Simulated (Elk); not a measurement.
An Elk run on ZnPt with settings drawn from a wide range, so not all are converged; totals and levels move with the basis, and no second program has checked them. Theory: DFT, LDA (Perdew-Wang), all-electron APW+lo, Dirac cores, scalar-relativistic bands in Elk 11.2.3 with local patches. Elk's input is in atomic units.

Command: `OMP_NUM_THREADS=1 elk` The run took 4 min on 1 thread of Arm Neoverse N1, with other jobs on the host, peak memory 0.14 GiB.

```
tasks
  0
  110
  115
  10
  21

xctype
  3

rgkmax
  7

gmaxvr
  16

lmaxapw
  12

lmaxo
  8

lmaxi
  4

nrmtscf
  2.5

nempty
  8

epspot
  1e-05

epsengy
  1e-05

maxscl
  60

swidth
  0.0005

stype
  0

lradstp
  4

mixtype
  3

hmaxvr
  4

tforce
  .true.

lorbcnd
  .true.

autolinengy
  .true.

sppath
  './'

avec
  5.55281407859 0.00000000000 0.00000000000
  0.00000000000 5.55281407859 0.00000000000
  0.00000000000 0.00000000000 6.80529937704

atoms
  2
  'Zn.in'
  1
  0.500000000000 0.500000000000 0.500000000000   0.000 0.000 0.000
  'Pt.in'
  1
  0.000000000000 0.000000000000 0.000000000000   0.000 0.000 0.000

ngridk
  9 9 8

wplot
  120 100 1
  -0.55 0.3

plot1d
  9 30
  0.0000000000 0.0000000000 0.0000000000
  0.0000000000 0.5000000000 0.0000000000
  0.5000000000 0.5000000000 0.0000000000
  0.0000000000 0.0000000000 0.0000000000
  0.0000000000 0.0000000000 0.5000000000
  0.0000000000 0.5000000000 0.5000000000
  0.5000000000 0.5000000000 0.5000000000
  0.0000000000 0.0000000000 0.5000000000
  0.0000000000 0.5000000000 0.0000000000
```

Muffin-tin radii in the species files: Pt 1.99, Zn 1.71 bohr.

The cell comes from COD entry 1522602, which wasn't checked; take it as a given geometry. The listed cell was then made from it by scaling, straining or moving an atom.

Spin–orbit coupling is left out, though it moves levels of the heavy atoms by tenths of an eV or more.

Problem. What does the run give?

Solution. It converged; total energy -20229.8385 Ha, charge error 0.0147 e; sphere charges Zn1 27.39, Pt2 74.41 e; gap none; Zn1 core levels 1s 9501.2, 2s 1152.1, 2p1/2 1015.4, 2p3/2 991.6, 3s 125.0 eV below the Fermi level; 18 SCF iterations.
